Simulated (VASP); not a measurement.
# GaAs in VASP: one cell, several levels of theory

Aim: gap, levels, forces and stress of GaAs in the zincblende structure at fixed geometry. Runs: PBE, r2SCAN. The results are then set beside those of the unnamed code for the same cell.

Code: VASP 6.6.1. PAW datasets, plane waves. Spin-unpolarised throughout; all numbers are computed.

**Experimental background.**

“Evidence of valence band perturbations in GaAsN/GaAs(001): A combined variable-angle spectroscopic ellipsometry and modulated photoreflectance investigation”, 2008, arxiv:0805.2212 reports, for a bulk crystal of GaAs at 300 K: band gap 1.412 ± 0.01 eV (direct).

The runs below are set against these values where they give the same quantity.

**1. The cell**

The cell comes from an earlier relaxation with r2SCAN in another program.

Space group F-43m (No. 216), cubic; a = 5.666 Å in the conventional setting, 22.74 Å³ an atom. Around Ga lie 4 As at 2.45 Å; around As lie 4 Ga at 2.45 Å.

As a file:

```cif
data_structure
_symmetry_space_group_name_H-M 'F-43m'
_symmetry_Int_Tables_number 216
_cell_length_a 5.6662
_cell_length_b 5.6662
_cell_length_c 5.6662
_cell_angle_alpha 90.000
_cell_angle_beta 90.000
_cell_angle_gamma 90.000
_cell_volume 181.92
loop_
_atom_site_label
_atom_site_type_symbol
_atom_site_symmetry_multiplicity
_atom_site_Wyckoff_symbol
_atom_site_fract_x
_atom_site_fract_y
_atom_site_fract_z
_atom_site_occupancy
Ga1 Ga 4 a 0.00000 0.00000 0.00000 1
As1 As 4 d 0.25000 0.25000 0.75000 1
```

**2. Single point with PBE**

Input file INCAR:

```
ENCUT = 520.000000
SIGMA = 0.020000
EDIFF = 1.00e-07
GGA = PE
PREC = Accurate
IBRION = -1
ISIF = 2
ISMEAR = -1
NBANDS = 16
NELM = 120
NSW = 0
LASPH = .TRUE.
LCHARG = .TRUE.
LELF = .TRUE.
LWAVE = .FALSE.
LREAL = .FALSE.
```

Input file KPOINTS:

```
KPOINTS created by Atomic Simulation Environment
0
Gamma
8 8 8
0 0 0
```

Input file KPOINTS_OPT:

```
special points
6
Reciprocal
0.0000000000 0.0000000000 0.0000000000 1
-0.5000000000 -0.5000000000 0.0000000000 1
-0.3750000000 -0.3750000000 0.2500000000 1
-0.3750000000 0.0000000000 0.3750000000 1
0.0000000000 0.0000000000 0.5000000000 1
-0.5000000000 -0.2500000000 0.2500000000 1
```

Input file POSCAR:

```
Ga As
 1.0000000000000000
    -0.0000000000000000    2.8330850954523927    2.8330850954523927
     2.8330850954523927    0.0000000000000000    2.8330850954523927
     2.8330850954523927    2.8330850954523927    0.0000000000000000
 Ga  As
   1   1
Cartesian
  0.0000000000000000  0.0000000000000000  0.0000000000000000
  1.4165425477261964  1.4165425477261964  1.4165425477261964
```

Potentials: the recommended PBE PAW datasets, 18 valence electrons in the neutral cell.

Started as:

```sh
mpirun -np 1 vasp_std
```

Standard output, without the iteration lines:

```text
POSCAR found type information on POSCAR GaAs
 POSCAR found :  2 types and       2 ions
 LDA part: xc-table for (Slater+PW92), standard interpolation
 POSCAR, INCAR and KPOINTS ok, starting setup
 FFT: planning ... GRIDC
 FFT: planning ... GRID_SOFT
 FFT: planning ... GRID
 WAVECAR not read
 entering main loop
 Start KPOINTS_OPT (optional k-point list driver)
k-point batch [1-6\6]
```

OSZICAR:

```text
N       E                     dE             d eps       ncg     rms          rms(c)
DAV:   1     0.825976195047E+02    0.82598E+02   -0.89670E+03   936   0.152E+03
DAV:   2    -0.182530373347E+01   -0.84423E+02   -0.80470E+02  1048   0.308E+02
DAV:   3    -0.831610272720E+01   -0.64908E+01   -0.64692E+01  1160   0.666E+01
DAV:   4    -0.841082715956E+01   -0.94724E-01   -0.94712E-01  1120   0.871E+00
DAV:   5    -0.841222666533E+01   -0.13995E-02   -0.13995E-02  1192   0.987E-01    0.288E+00
DAV:   6    -0.827122142036E+01    0.14101E+00   -0.21078E-01  1424   0.787E+00    0.174E+00
DAV:   7    -0.825176025270E+01    0.19461E-01   -0.63115E-02  1168   0.180E+00    0.560E-01
DAV:   8    -0.825259961641E+01   -0.83936E-03   -0.10227E-02  1080   0.114E+00    0.107E-01
DAV:   9    -0.825299927633E+01   -0.39966E-03   -0.94193E-04  1152   0.363E-01    0.507E-02
DAV:  10    -0.825306607069E+01   -0.66794E-04   -0.71484E-05  1184   0.868E-02    0.276E-02
DAV:  11    -0.825311715381E+01   -0.51083E-04   -0.71782E-05  1032   0.638E-02    0.318E-03
DAV:  12    -0.825311742558E+01   -0.27177E-06   -0.12129E-06  1184   0.152E-02    0.144E-03
DAV:  13    -0.825311775616E+01   -0.33058E-06   -0.54581E-07  1112   0.525E-03    0.679E-04
DAV:  14    -0.825311774645E+01    0.97152E-08   -0.93993E-09   912   0.103E-03
   1 F= -.82531177E+01 E0= -.82531177E+01  d E =-.270252E-07
       N       E                     dE             ncg
DAV:   1     0.436916550835E+03   -0.34601E+04      192
DAV:   2    -0.495045828607E+02   -0.48642E+03      224
DAV:   3    -0.871734933705E+02   -0.37669E+02      256
DAV:   4    -0.876992175311E+02   -0.52572E+00      232
DAV:   5    -0.877069332303E+02   -0.77157E-02      264
DAV:   6    -0.877071804285E+02   -0.24720E-03      256
DAV:   7    -0.877071862667E+02   -0.58382E-05      256
DAV:   8    -0.877071865758E+02   -0.30909E-06      208
DAV:   9    -0.877071865952E+02   -0.19376E-07      224
```

The lines after F= are the extra pass for the points of KPOINTS_OPT, at fixed density; their E is not a total energy.

OUTCAR, selected sections:

```text
k-points           NKPTS =     29   k-points in BZ     NKDIM =     29   number of bands    NBANDS=     16

   NELECT =      18.0000    total number of electrons

   dimension x,y,z NGX =    30 NGY =   30 NGZ =   30
   dimension x,y,z NGXF=    60 NGYF=   60 NGZF=   60

  energy-cutoff  :      520.00
  volume of cell :       45.48
      direct lattice vectors                 reciprocal lattice vectors
     0.000000000  2.833085095  2.833085095    -0.176486051  0.176486051  0.176486051
     2.833085095  0.000000000  2.833085095     0.176486051 -0.176486051  0.176486051
     2.833085095  2.833085095  0.000000000     0.176486051  0.176486051 -0.176486051

 k-points in reciprocal lattice and weights: KPOINTS created by Atomic Simulation Env
   0.00000000  0.00000000  0.00000000       0.002
   0.12500000  0.00000000  0.00000000       0.016
   0.25000000  0.00000000  0.00000000       0.016
   0.37500000  0.00000000  0.00000000       0.016
   0.50000000  0.00000000  0.00000000       0.008
   0.12500000  0.12500000  0.00000000       0.012
   0.25000000  0.12500000  0.00000000       0.047
   0.37500000  0.12500000  0.00000000       0.047
[... 21 more k-points ...]

 E-fermi :   4.1173

 k-point     1 :       0.0000    0.0000    0.0000
  band No.  band energies     occupation
      1     -10.9262      2.00000
      2     -10.9262      2.00000
      3     -10.9262      2.00000
      4     -10.8487      2.00000
      5     -10.8487      2.00000
      6      -8.8072      2.00000
      7       3.8711      1.99999
      8       3.8711      1.99999
      9       3.8711      1.99999
     10       4.3414      0.00003
     11       7.5976      0.00000
     12       7.5976      0.00000
     13       7.5976      0.00000
     14      11.4377      0.00000
     15      13.9766      0.00000
     16      13.9766      0.00000

 k-point     2 :       0.1250    0.0000    0.0000
  band No.  band energies     occupation
      1     -10.9392      2.00000
      2     -10.9227      2.00000
      3     -10.9227      2.00000
      4     -10.8488      2.00000
      5     -10.8488      2.00000
      6      -8.6264      2.00000
      7       1.9054      2.00000
      8       3.6373      2.00000
      9       3.6373      2.00000
     10       5.4316      0.00000
     11       7.9425      0.00000
     12       7.9425      0.00000
     13       8.0507      0.00000
     14      12.3688      0.00000
     15      13.1287      0.00000
     16      13.1287      0.00000

 k-point     3 :       0.2500    0.0000    0.0000
  band No.  band energies     occupation
      1     -10.9678      2.00000
      2     -10.9152      2.00000
      3     -10.9152      2.00000
      4     -10.8484      2.00000
      5     -10.8484      2.00000
      6      -8.1216      2.00000
      7      -0.2540      2.00000
      8       3.1991      2.00000
      9       3.1991      2.00000
     10       5.2996      0.00000
     11       8.4583      0.00000
     12       8.4583      0.00000
     13       9.7945      0.00000
     14      12.8201      0.00000
     15      12.8876      0.00000
     16      12.8876      0.00000

 k-point     4 :       0.3750    0.0000    0.0000
  band No.  band energies     occupation
      1     -10.9935      2.00000
      2     -10.9092      2.00000
      3     -10.9092      2.00000
      4     -10.8463      2.00000
      5     -10.8463      2.00000
      6      -7.4464      2.00000
      7      -1.9868      2.00000
      8       2.8607      2.00000
      9       2.8607      2.00000
     10       4.9757      0.00000
     11       8.5511      0.00000
     12       8.5511      0.00000
     13      11.4941      0.00000
     14      12.8179      0.00000
     15      14.0423      0.00000
     16      14.0423      0.00000

 k-point     5 :       0.5000    0.0000    0.0000
  band No.  band energies     occupation
      1     -11.0034      2.00000
      2     -10.9073      2.00000
      3     -10.9073      2.00000
      4     -10.8449      2.00000
      5     -10.8449      2.00000
      6      -7.0626      2.00000
      7      -2.7319      2.00000
      8       2.7391      2.00000
      9       2.7391      2.00000
     10       4.8522      0.00000
     11       8.5026      0.00000
     12       8.5026      0.00000
     13      11.6187      0.00000
     14      14.2228      0.00000
     15      15.7069      0.00000
     16      15.7069      0.00000

 k-point     6 :       0.1250    0.1250    0.0000
  band No.  band energies     occupation
      1     -10.9467      2.00000
      2     -10.9195      2.00000
      3     -10.9195      2.00000
      4     -10.8515      2.00000
      5     -10.8468      2.00000
      6      -8.5662      2.00000
      7       1.8721      2.00000
      8       3.2202      2.00000
      9       3.2202      2.00000
     10       6.1904      0.00000
     11       6.9664      0.00000
     12       8.5492      0.00000
     13       8.5492      0.00000
     14      11.8946      0.00000
     15      12.7329      0.00000
     16      14.2275      0.00000

 k-point     7 :       0.2500    0.1250    0.0000
  band No.  band energies     occupation
      1     -10.9694      2.00000
      2     -10.9131      2.00000
      3     -10.9116      2.00000
      4     -10.8538      2.00000
      5     -10.8452      2.00000
      6      -8.1677      2.00000
      7       0.2459      2.00000
      8       2.7121      2.00000
      9       2.7351      2.00000
     10       6.3803      0.00000
     11       7.2923      0.00000
     12       9.2851      0.00000
     13       9.3897      0.00000
     14      11.7200      0.00000
     15      13.9339      0.00000
     16      14.0513      0.00000

 k-point     8 :       0.3750    0.1250    0.0000
  band No.  band energies     occupation
      1     -10.9928      2.00000
      2     -10.9078      2.00000
      3     -10.9049      2.00000
      4     -10.8530      2.00000
      5     -10.8438      2.00000
      6      -7.5323      2.00000
      7      -1.4932      2.00000
      8       2.1164      2.00000
      9       2.4451      2.00000
     10       6.1041      0.00000
     11       8.0247      0.00000
     12       9.4301      0.00000
     13      10.0619      0.00000
     14      13.1402      0.00000
     15      14.0239      0.00000
     16      14.8478      0.00000

[... the tables of k-points 9 to 29 left out ...]

  Total        0.8414039      0.8414039      0.8414039     -0.0000000      0.0000000      0.0000000
  in kB       29.6419133     29.6419133     29.6419133     -0.0000000      0.0000000      0.0000000
  external PRESSURE =      29.6419133 kB  Pullay stress =       0.0000000 kB

 POSITION                                       TOTAL-FORCE (eV/Angst)
 -----------------------------------------------------------------------------------
      0.00000      0.00000      0.00000         0.000000      0.000000      0.000000
      1.41654      1.41654      1.41654        -0.000000     -0.000000     -0.000000
 -----------------------------------------------------------------------------------
    total drift:                                0.000002      0.000002      0.000002

  FREE ENERGIE OF THE ION-ELECTRON SYSTEM (eV)
  ---------------------------------------------------
  free  energy   TOTEN  =        -8.2531177464 eV

  energy  without entropy=       -8.2531177194  energy(sigma->0) =       -8.25311773
```

Hardware: 1 MPI rank of Intel Xeon Platinum 8488C, shared host.

The levels at the points of KPOINTS_OPT are read from vasprun.xml.

Band energies at the special points (eV, zero at the top of v, the last band that the electrons fill by count):

```
point    v−1      v     c   c+1
    Γ   0.00   0.00  0.47  3.73
    X  -2.66  -2.66  1.48  1.66
    U  -3.83  -2.24  1.96  4.62
    K  -3.83  -2.24  1.96  4.62
    L  -1.13  -1.13  0.98  4.63
    W  -3.51  -3.31  4.59  4.72
```

The PBE gap is 0.47 eV, direct at Γ. Pressure: 2.96 GPa; the forces vanish within 0.01 eV/Å.

Axes a, b and c in the maps are those of this run's conventional cell (a, b, c = 5.666, 5.666, 5.666 Å).

Density in a lattice plane of the grid's cell (edges 5.67 and 5.67 Å, at 0.000 of the third edge), which holds Ga.

Values in e/Å³, 12 rows by 12 columns:
```
 6.96  2.71  0.31  0.13  0.06  0.03  0.02  0.03  0.06  0.13  0.30  2.71
 0.46  0.31  0.21  0.15  0.10  0.06  0.05  0.06  0.10  0.15  0.21  0.30
 0.12  0.13  0.15  0.16  0.15  0.13  0.12  0.13  0.15  0.16  0.15  0.13
 0.05  0.06  0.10  0.15  0.21  0.31  0.46  0.30  0.21  0.15  0.10  0.06
 0.02  0.03  0.06  0.13  0.31  2.71  6.96  2.71  0.30  0.13  0.06  0.03
 0.02  0.02  0.05  0.12  0.46  6.96 16.50  6.96  0.46  0.12  0.05  0.02
 0.02  0.03  0.06  0.13  0.30  2.71  6.96  2.71  0.31  0.13  0.06  0.03
 0.05  0.06  0.10  0.15  0.21  0.30  0.46  0.31  0.21  0.15  0.10  0.06
 0.12  0.13  0.15  0.16  0.15  0.13  0.12  0.13  0.15  0.16  0.15  0.13
 0.46  0.30  0.21  0.15  0.10  0.06  0.05  0.06  0.10  0.15  0.21  0.31
 6.96  2.71  0.30  0.13  0.06  0.03  0.02  0.03  0.06  0.13  0.31  2.71
16.50  6.96  0.46  0.12  0.05  0.02  0.02  0.02  0.05  0.12  0.46  6.96
```
Columns run along the first of these edges and rows up along the second, over one cell in 12 and 12 even steps from the bottom left corner. Atoms in the plane (fractional): Ga at (0.00, 0.00), Ga at (0.50, 0.50).

ELF in the same plane.

Values, 12 rows by 12 columns:
```
0.09 0.23 0.33 0.34 0.15 0.05 0.02 0.05 0.15 0.34 0.33 0.23
0.29 0.33 0.49 0.48 0.32 0.15 0.08 0.15 0.32 0.48 0.49 0.33
0.25 0.34 0.48 0.53 0.48 0.34 0.25 0.34 0.48 0.53 0.48 0.34
0.08 0.15 0.32 0.48 0.49 0.33 0.29 0.33 0.49 0.48 0.32 0.15
0.02 0.05 0.15 0.34 0.33 0.23 0.09 0.23 0.33 0.34 0.15 0.05
0.01 0.02 0.08 0.25 0.29 0.09 0.34 0.09 0.29 0.25 0.08 0.02
0.02 0.05 0.15 0.34 0.33 0.23 0.09 0.23 0.33 0.34 0.15 0.05
0.08 0.15 0.32 0.48 0.49 0.33 0.29 0.33 0.49 0.48 0.32 0.15
0.25 0.34 0.48 0.53 0.48 0.34 0.25 0.34 0.48 0.53 0.48 0.34
0.29 0.33 0.49 0.48 0.32 0.15 0.08 0.15 0.32 0.48 0.49 0.33
0.09 0.23 0.33 0.34 0.15 0.05 0.02 0.05 0.15 0.34 0.33 0.23
0.34 0.09 0.29 0.25 0.08 0.02 0.01 0.02 0.08 0.25 0.29 0.09
```
Columns run along the first of these edges and rows up along the second, over one cell in 12 and 12 even steps from the bottom left corner. Atoms in the plane (fractional): Ga at (0.00, 0.00), Ga at (0.50, 0.50).

Both are smooth fields of the valence electrons: close to the nuclei they are not physical.

Maxima of ELF outside the ion cores: 0.89 on the As–Ga line, 0.9 Å from As.

(Part 1 of 2 ends here.)

Wall-clock times with 2 atoms in the input: PBE single point, 35 s; r2SCAN single point, 88 s. They ran on one MPI rank of Intel Xeon Platinum 8488C. This isn't a like-for-like benchmark. The machines were shared, so the times are rough.
